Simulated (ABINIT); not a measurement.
The system is LaSe.

```xyz
2
Lattice="0.0000 3.0300 3.0300 3.0300 0.0000 3.0300 3.0300 3.0300 0.0000" Properties=species:S:1:pos:R:3 pbc="T T T"
La    0.0000    0.0000    0.0000
Se    3.0300    3.0300    3.0300
```

Base run:

* Program: ABINIT 10.8.3 (patched build)
* Functional: PBEsol
* Potentials or basis: JTH PAW PBE v2.0
* Cutoff: 680 eV
* k mesh: 8 × 8 × 8
* Occupations: fermi-dirac, width 0.05 eV
* Spin: no spin polarisation

Its results: band gap on the k mesh none (metal or under the smearing width); pressure -1.3 GPa.

Question: After a change of settings the same cell gave: band gap on the k mesh none (metal or under the smearing width); pressure 3.7 GPa. Which change was it?
A. k mesh from 8 × 8 × 8 to 6 × 6 × 6
B. functional from PBEsol to BP86
C. functional from PBEsol to HCTH407
D. functional from PBEsol to LDA-PZ; potentials or basis from JTH PAW PBE v2.0 to JTH PAW LDA v2.0

Answer: C.

Caveats: the PAW data sets were made with another functional, which shifts forces and pressure a little; spin-orbit coupling is left out, which moves the levels of the heavy elements.

Time and hardware: 9 timed runs behind this (inputs of 2 atoms) took 17 s to 3.1 min of wall time each (median 2.3 min), on one thread of Arm Neoverse V1. Of these: PBE single point, 17 s; LDA-PZ band structure, 2.1 min; PBEsol band structure, 2.5 min; PBE band structure, 3.1 min. This isn't a like-for-like benchmark. The hosts were shared with other jobs.
